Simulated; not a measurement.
# LuTe: pressure against volume per atom

Results calculated with an electronic-structure code, not measured. Periodic Kohn-Sham DFT of a crystal at fixed atoms; pressure and stress are positive in compression; the energy is the free energy less that of spherical unpolarised free atoms; site moments are those in the method's own spheres, positive along +z.

Cell of the first row (space group Fm-3m, No. 225):
```
cell vectors (Å)
   0.0000     2.9202     2.9202
   2.9202     0.0000     2.9202
   2.9202     2.9202     0.0000
atoms (fractions of the cell vectors)
Lu  0.00000  0.00000  0.00000
Te  0.50000  0.50000  0.50000
```

Settings of every row: method frozen-core PAW; functional PBE; relativity scalar; k mesh 10x10x10; filling fermi-dirac; smearing width 0.03 eV; wave cutoff 420 eV; paw set soft_2.

Atom start moment: 0 on all atoms.

Limits: no spin-orbit coupling on heavy atoms.

| row | volume per atom (Å³) | pressure (GPa) |
| --- | --- | --- |
| 1 | 24.902 | 8.468 |
| 2 | 25.683 | 5.562 |
| 3 | 26.477 | ? |
| 4 | 27.271 | 0.874 |
| 5 | 28.066 | -0.937 |

Question: what pressure should row 3 give?

Worked fit of pressure. Take u = (V_r/V)^(2/3) − 1 with V_r = 26.477 Å³ an atom, which is twice the finite (Eulerian) strain; such expansions in the strain, on which the Birch-Murnaghan equation of state is built, carry the rest volume and the bulk modulus. The shown rows have u = 0.04173, 0.02051, -0.01951, -0.03811. Least squares give pressure = 3.0277 + 116.646 × u + 329.7 × u² GPa; a straight line predicts inner rows, each left out in turn, worse (root mean square 0.3 against 0.0083 GPa). The rows lie off it by -0.001, 0.003, -0.003, 0.002. The pressure vanishes at u = -0.0282, or V = 27.64 Å³ an atom, and there the bulk modulus at fixed shape and fractions is B = −V dP/dV = (2/3)(1 + u) dP/du = 63.5 GPa. The withheld row has u = 0, so the fit gives 3.0277 + 116.646 × (0) + 329.7 × (0)² = 3.028 GPa.

The calculation gave 3.029 GPa. The fit lies 0.001 GPa (0.011 % of the column's range) below it, one unit of the last digit.

Time and hardware: 4 timed runs behind this (inputs of 2 atoms) needed 7.1 to 24 s of wall time each, on one thread (processor not recorded). The program was a development build.
